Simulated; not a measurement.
# Bi (C2/m): a series of runs, part 2 of 2

Earlier steps stand in the parts before.

## (3) Phonons, PBEsol

File input.yaml:

```yaml
crystal:
  lattice:
    - [3.488598, -3.132578, 0.0]
    - [3.488598, 3.132578, 0.0]
    - [-1.260235, 0.0, 3.11355]
  atoms:
    - { symbol: Bi, position: [0.753061, 0.753061, 0.857382] }
    - { symbol: Bi, position: [0.246939, 0.246939, 0.142618] }
hamiltonian:
  xc: pbesol
  pseudopotentials: { kind: paw }
kpoints:
  mp_grid: { grid: [6, 6, 8] }
scf:
  occupations: { method: fermi_dirac, width: 0.05 }
phonons:
  method: dfpt
  qmesh: [2, 2, 2]
  temperatures: { t_max: 1000, t_step: 100 }
  qpath:
    path:
      - [[0.0, 0.0, 0.0], [-0.5600545268, -0.5600545268, -0.387994671], [-0.2923401794, -0.2923401794, -0.5750158585], [-0.8277688743, -0.8277688743, 0.7990265165], [0.0, 0.0, 0.5], [-0.5, 0.5, 0.5], [-0.7076598206, 0.2923401794, 0.5750158585]]
      - [[-0.1722311257, 0.8277688743, -0.7990265165], [-0.4399454732, 0.5600545268, -0.612005329], [-0.5, 0.5, 0.0], [0.0, 0.0, 0.0], [-0.5, 0.0, -0.5]]
      - [[-0.5, 0.0, 0.0], [0.0, 0.0, 0.0]]
    npoints: 8
```

Potentials or basis: built-in PAW.

The run is started by

```console
$ dft run input.yaml --threads 2 --pin off --max-ram 5632MiB --backend cpu --events-out ev --progress --plain --runs-dir out
```

The log of the run:

```text
Warning: RAYON_NUM_THREADS=2 ignored (pool sized by the plan → 2); use --threads N
Engine: dft, aarch64-unknown-linux-gnu
Pseudopotentials: kind: paw
Pseudopotential: Bi, paw, valence charge 15, recommended cutoff 420 eV (normal), Bi.paw
Functional definition: PBEsol
  exchange = pbesol_x
  correlation = pbesol_c
Crystal: 2 atoms, lattice volume = 68.052 Å³
Basis set: ecut = 420 eV, 1329 PW (Γ), exchange–correlation on 64×64×48 points (8 copies of the dense FFT grid, shifted against one another)
Bands: 19, of which v1, the nominal top of the filled ones, is band 15 counted from 1 (14 counted from 0)
Symmetry: 4 space group operations
k-points: 89 of 288
[... 57 lines left out ...]
--- Band table (eV; the first three rows and the last of 89) ---
  k-point 0: bands = ["-12.8031", "-12.7644", "-12.7201", "-12.7041", "-12.6150", "-12.5904", "-12.5758", "-12.5647", "-12.5399", "-12.4513", "-2.9948", "0.9353", "7.0290", "7.3091", "12.8294", "13.1586", "13.8247", "14.2080", "14.3726"]
  k-point 1: bands = ["-12.7960", "-12.7362", "-12.6989", "-12.6871", "-12.6238", "-12.6003", "-12.5873", "-12.5741", "-12.5422", "-12.4564", "-2.7770", "0.9965", "7.1714", "7.6440", "11.7331", "12.9091", "13.0962", "13.1268", "13.8399"]
  k-point 2: bands = ["-12.7779", "-12.6858", "-12.6726", "-12.6445", "-12.6302", "-12.6152", "-12.6066", "-12.5861", "-12.5488", "-12.4703", "-2.1492", "1.1526", "7.5780", "8.4258", "9.0220", "10.6727", "12.5042", "13.1500", "14.2216"]
  k-point 88: bands = ["-12.7166", "-12.6834", "-12.6665", "-12.6577", "-12.6514", "-12.6225", "-12.5885", "-12.5711", "-12.4980", "-12.4860", "-0.0777", "0.7534", "6.3168", "7.2745", "7.8518", "9.6517", "11.2148", "11.7415", "16.2051"]
--- Phonons (Γ-DFPT): 3 representative perturbations + reference (Σ response iterations 7) ---
  ASR residual: 9.666e-5 → 0.000e0 eV/Å²; symmetrization residual: 1.469e-5 eV/Å²
  ASR residual per site (eV/Å²): 9.67e-5 9.67e-5
  Γ frequencies (cm⁻¹): 0.00 0.00 0.00 42.81 59.87 62.54
--- Phonons (arbitrary-q DFPT): 6 irreducible q on the 2×2×2 mesh ---
  q = [0.0000, 0.0000, 0.0000] (star 1, of the zone-centre solve; hermiticity 1.96e-5, symmetrization 3.64e-13): -0.00 -0.00 0.00 42.81 59.87 62.54
  q = [0.0000, 0.0000, -0.5000] (star 1, 3 solved perturbations on 89 of 288 k-point pairs; hermiticity 1.92e-5, symmetrization 2.34e-5): 26.09 42.69 44.55 56.36 62.03 78.26
  q = [0.0000, -0.5000, 0.0000] (star 2, 3 solved perturbations on 148 of 288 k-point pairs; hermiticity 2.43e-5, symmetrization 1.85e-5): 26.63 28.60 57.82 69.71 72.86 85.11
  q = [0.0000, -0.5000, -0.5000] (star 2, 3 solved perturbations on 148 of 288 k-point pairs; hermiticity 1.92e-5, symmetrization 8.01e-6): 15.47 26.79 44.00 51.55 69.08 70.50
  q = [-0.5000, -0.5000, 0.0000] (star 1, 3 solved perturbations on 89 of 288 k-point pairs; hermiticity 6.04e-5, symmetrization 2.42e-5): 23.67 28.09 30.00 30.42 58.02 62.48
  q = [-0.5000, -0.5000, -0.5000] (star 1, 3 solved perturbations on 89 of 288 k-point pairs; hermiticity 4.24e-5, symmetrization 5.98e-5): 9.50 30.12 45.32 53.25 71.39 76.74
  sum rule: each row above includes the acoustic sum rule's correction from the zone centre's row sums; it moved no ω² by more than (0.35 cm⁻¹)²
  mesh force constants: q→R imaginary residual 0.00e0; ASR residual 9.666e-5 → 0.000e0 eV/Å²; symmetrization residual 1.998e-15 eV/Å²
  interpolated dispersion: 91 rows × 6 modes
  density of states and harmonic sums: on the 14×14×20 q-mesh, interpolated from the force constants of a 2×2×2 supercell (no non-analytic term)
  largest difference from the sums on the solved wave vectors: F 9.34e-2 eV, S 1.20e-4 and C_V 2.69e-5 eV/K
  zero-point energy: 0.017774 eV/cell   skipped modes (ω ≤ 0): 72, of them read as no rigid motion or as one in doubt: 69 (6.224e-2 modes/cell left out, lowest -8.62 cm⁻¹)   left out of the sums: 1.05e-2 of the cell's modes: C_V's classical limit lies that fraction below 3 k_B per atom; for a crystal, a wire or a layer, F and S can be off by more, and a phonons.interpolated_qmesh denser along its periods is the remedy for the sampling
```

Run time: 1.9 min. Hardware: 2 threads of Arm Neoverse V2, shared host; peak memory 0.77 GiB.

Results:

```
Free energy              : -24483.9420 eV
Band gap on the k mesh   : none (metal or under the smearing width)
Highest phonon frequency : 85 cm⁻¹
```

Levels at points of the mesh, in eV from the Fermi level:
| k point | band 11 | band 12 | band 13 | band 14 | band 15 | band 16 | band 17 | band 18 | band 19 |
| --- | --- | --- | --- | --- | --- | --- | --- | --- | --- |
| (0.00, 0.00, 0.00) | -13.08 | -9.15 | -3.06 | -2.78 | 2.74 | 3.07 | 3.74 | 4.12 | 4.29 |
| (0.00, 0.00, -0.50) | -10.75 | -8.97 | -3.92 | -2.45 | -1.61 | 1.19 | 1.49 | 1.54 | 6.10 |
| (0.00, -0.50, 0.00) | -11.64 | -11.43 | -1.13 | -0.97 | -0.73 | -0.66 | 3.42 | 4.55 | 7.65 |
| (0.00, -0.50, -0.50) | -10.47 | -9.08 | -4.26 | -3.06 | -1.79 | 0.91 | 2.01 | 2.15 | 5.70 |
| (-0.50, -0.50, 0.00) | -11.23 | -10.98 | -4.92 | -4.91 | 3.15 | 3.89 | 5.19 | 5.55 | 8.86 |
| (-0.50, -0.50, -0.50) | -10.17 | -9.33 | -3.77 | -2.81 | -2.24 | -0.44 | 1.13 | 1.65 | 6.12 |

Phonon frequencies in cm⁻¹ (negative: imaginary):
```csv
q point,frequencies
"(0.000, 0.000, 0.000)",0 0 0 43 60 63
"(0.000, 0.000, -0.500)",26 43 45 56 62 78
"(0.000, -0.500, 0.000)",27 29 58 70 73 85
"(0.000, -0.500, -0.500)",15 27 44 52 69 70
"(-0.500, -0.500, 0.000)",24 28 30 30 58 62
"(-0.500, -0.500, -0.500)",10 30 45 53 71 77
```

Caveat: spin-orbit coupling is left out, which moves the levels of the heavy elements; the q mesh is small, so phonon branches between its points and thermal values are rough; the PAW data sets come from PBE, with cores solved anew for the run's functional, which leaves a small shift of forces and pressure; some levels weren't fully converged.

## (4) Elastic constants, PBEsol

File input.yaml:

```yaml
crystal:
  lattice:
    - [3.488598, -3.132578, 0.0]
    - [3.488598, 3.132578, 0.0]
    - [-1.260235, 0.0, 3.11355]
  atoms:
    - { symbol: Bi, position: [0.753061, 0.753061, 0.857382] }
    - { symbol: Bi, position: [0.246939, 0.246939, 0.142618] }
hamiltonian:
  xc: pbesol
  pseudopotentials: { kind: paw }
kpoints:
  mp_grid: { grid: [6, 6, 8] }
scf:
  occupations: { method: fermi_dirac, width: 0.05 }
output:
  forces: true
  stress: true
elastic:
  mode: clamped_ion
  stencil: two_point
```

The run is started by

```console
$ dft run input.yaml --threads 2 --pin off --max-ram 5632MiB --backend cpu --events-out ev --progress --plain --runs-dir out
```

Wall time 45 s (2 threads of Arm Neoverse V2, shared host); peak memory 0.45 GiB.

Results (log left out):

```
Free energy            : -24483.9420 eV
Pressure               : -2.4 GPa
Largest force          : 0.036 eV/Å
Band gap on the k mesh : none (metal or under the smearing width)
Voigt bulk modulus     : 44 GPa
```

Forces in eV/Å, atoms in the order of the input:
```
Bi   0.023  0.000  0.028
Bi  -0.023  0.000 -0.028
```

Stress tensor (GPa, compression positive):
```
-2.66  0.00 -0.41
 0.00 -3.13  0.00
-0.41  0.00 -1.45
```

Levels at points of the mesh, in eV from the Fermi level:
| k point | band 11 | band 12 | band 13 | band 14 | band 15 | band 16 | band 17 | band 18 | band 19 |
| --- | --- | --- | --- | --- | --- | --- | --- | --- | --- |
| (0.00, 0.00, 0.00) | -13.08 | -9.15 | -3.06 | -2.78 | 2.74 | 3.07 | 3.74 | 4.12 | 4.29 |
| (0.00, 0.00, -0.50) | -10.75 | -8.97 | -3.92 | -2.45 | -1.61 | 1.19 | 1.49 | 1.54 | 6.10 |
| (0.00, -0.50, 0.00) | -11.64 | -11.43 | -1.13 | -0.97 | -0.73 | -0.66 | 3.42 | 4.55 | 7.65 |
| (0.00, -0.50, -0.50) | -10.47 | -9.08 | -4.26 | -3.06 | -1.79 | 0.91 | 2.01 | 2.15 | 5.70 |
| (-0.50, -0.50, 0.00) | -11.23 | -10.98 | -4.92 | -4.91 | 3.15 | 3.89 | 5.19 | 5.55 | 8.86 |
| (-0.50, -0.50, -0.50) | -10.17 | -9.33 | -3.77 | -2.81 | -2.24 | -0.44 | 1.13 | 1.65 | 6.12 |

Elastic tensor in Voigt notation (GPa, ions clamped, in the Cartesian axes of the cell as first typed):
```
 83  11  33   0  17   0
 10 103  16   0   4   0
 34  17  90   0 -22   0
  0   0   0   5   0   4
 17   3 -22   0  21   0
  0   0   0   4   0   9
```

Caveat: elastic constants of metals need much finer meshes, so these are rough; spin-orbit coupling is left out, which moves the levels of the heavy elements; the PAW data sets come from PBE, with cores solved anew for the run's functional, which leaves a small shift of forces and pressure.

## (5) The runs side by side

| task | spin | k mesh | points for each segment of the path | q mesh | atoms under strain | gap on the mesh (eV) | pressure (GPa) | largest force (eV/Å) |
| --- | --- | --- | --- | --- | --- | --- | --- | --- |
| band structure | SOC, no magnetisation | 6 × 6 × 9 | 14 | - | - | none | -1.2 | 0.03 |
| phonons | off | 6 × 6 × 8 | 8 | 2 × 2 × 2 | - | none | - | - |
| elastic constants | off | 6 × 6 × 8 | - | - | clamped | none | -2.4 | 0.04 |

Alike in all rows: level PBEsol; potentials or basis built-in PAW; cell as given; cutoff (eV) 420; smearing fermi-dirac 0.05 eV.

Caveats: the PAW data sets come from PBE, with cores solved anew for the run's functional, which leaves a small shift of forces and pressure; spin-orbit coupling is left out, which moves the levels of the heavy elements (some runs); some levels weren't fully converged (some runs); elastic constants of metals need much finer meshes, so these are rough (some runs).

Absolute energies hang on the potentials; compare differences alone.
